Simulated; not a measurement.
## What moves the pressure of AgF?

```
CELL_PARAMETERS angstrom
0.00000 2.46000 2.46000
2.46000 0.00000 2.46000
2.46000 2.46000 0.00000
ATOMIC_POSITIONS crystal
Ag 0.00000 0.00000 0.00000
F 0.50000 0.50000 0.50000
```

Atom numbers follow the list: Ag1, F2.

Conventional cell: a = 4.920 Å, b = 4.920 Å, c = 4.920 Å, α = 90.00°, β = 90.00°, γ = 90.00°. Ag (atom 1) is surrounded by 6 F at 2.46 Å. F (atom 2) is surrounded by 6 Ag at 2.46 Å.

The cell is COD entry 1010042, as deposited and not checked against the literature; nothing was relaxed. It is an old determination, and later ones may differ.

The calculation used an electronic-structure code, DFT, PBE, all-electron LAPW, scalar-relativistic.

Sampling and basis: a Γ-centred 11×11×11 k mesh, Fermi–Dirac smearing of 0.02 eV, basis error target 1 meV/atom, no spin polarisation.

In this reference run the pressure is 4.2 GPa (positive in compression). Each change below is made alone, on the same k mesh, with fractional coordinates held unless an atom is moved; x, y and z are the Cartesian axes.

Q: One change shifts the pressure by -4.2 GPa. Which?
A. no relativity
B. functional lda
C. volume scaled by 1.03
D. functional r2scan
E. volume scaled by 0.97
F. spin-orbit coupling on

A: D. The others give: functional lda, -10.4 GPa; volume scaled by 0.97, +2.6 GPa; spin-orbit coupling on, -0.1 GPa; no relativity, +1.9 GPa; volume scaled by 1.03, -2.2 GPa.

Run times: 7 timed runs behind this (inputs of 2 atoms) needed 10 s to 1.8 min of wall time each (median 13 s), on one thread of Intel Xeon Platinum 8259CL (Skylake/Cascade Lake), where recorded. Some hosts were shared, and the program was a development build.
